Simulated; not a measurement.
Sr2GaCuSO3: ⁸⁷Sr nuclear quadrupole resonance

Cell: a computed structure from the Materials Project (it need not be an observed phase).

Space group P4/nmm:1 (No. 129); a = 3.9032, c = 15.8384 Å.

```csv
site,Wyckoff,site symmetry,x,y,z
Sr1,2c,4mm,0.5000,0.0000,0.8167
Sr3,2c,4mm,0.0000,0.5000,0.4132
Ga,2c,4mm,0.0000,0.5000,0.6888
Cu,2a,-4m2,0.5000,0.5000,0.0000
S,2c,4mm,0.0000,0.5000,0.9103
O11,2c,4mm,0.0000,0.5000,0.5689
O13,4f,2mm.,0.5000,0.5000,0.7128
```

One atom of each set is listed.

Level of theory: DFT, r2SCAN, plane waves and PAW, scalar-relativistic, 500 eV cutoff, Γ-centred 6×6×2 k-points, Fermi–Dirac smearing 0.02 eV.

⁸⁷Sr: I = 9/2, Q = 305.0 mb (year-2017 value). Static lattice, zero field.

Question: Predict the zero-field ⁸⁷Sr lines of each site.

Answer: For I = 9/2 and η = 0 the lines are |C_Q|/24 times 1, 2, 3 and 4; η shifts the lowest up most.

```json
{"site": "Sr1", "atoms": "2", "V_zz (10²¹ V/m²)": "-1.75", "C_Q (MHz)": "-12.9", "η": "0.00", "line frequencies (MHz)": "0.538, 1.08, 1.61, 2.15"}
{"site": "Sr3", "atoms": "2", "V_zz (10²¹ V/m²)": "-4.49", "C_Q (MHz)": "-33.1", "η": "0.00", "line frequencies (MHz)": "1.38, 2.76, 4.14, 5.52"}
```

An axis of threefold or higher order runs through Sr1 and Sr3, so V_zz lies along it and η is zero.

The largest force is 0.4 eV/Å, so the atoms aren't at the calculated equilibrium and relaxing them would move these values. Without spin–orbit coupling (the program notes it for Sr) the gradients can shift by some per cent, and by up to a factor of two, as the program warns.

Timing: the run behind this (16 atoms in its input) took 92 s of wall time on one thread of Arm Neoverse V2. Launch command: `dft run input.yaml --threads 1 --pin off --max-ram 2560MiB --backend cpu --events-out ev --progress --plain --runs-dir out`. The host was shared, and the program was a development build.
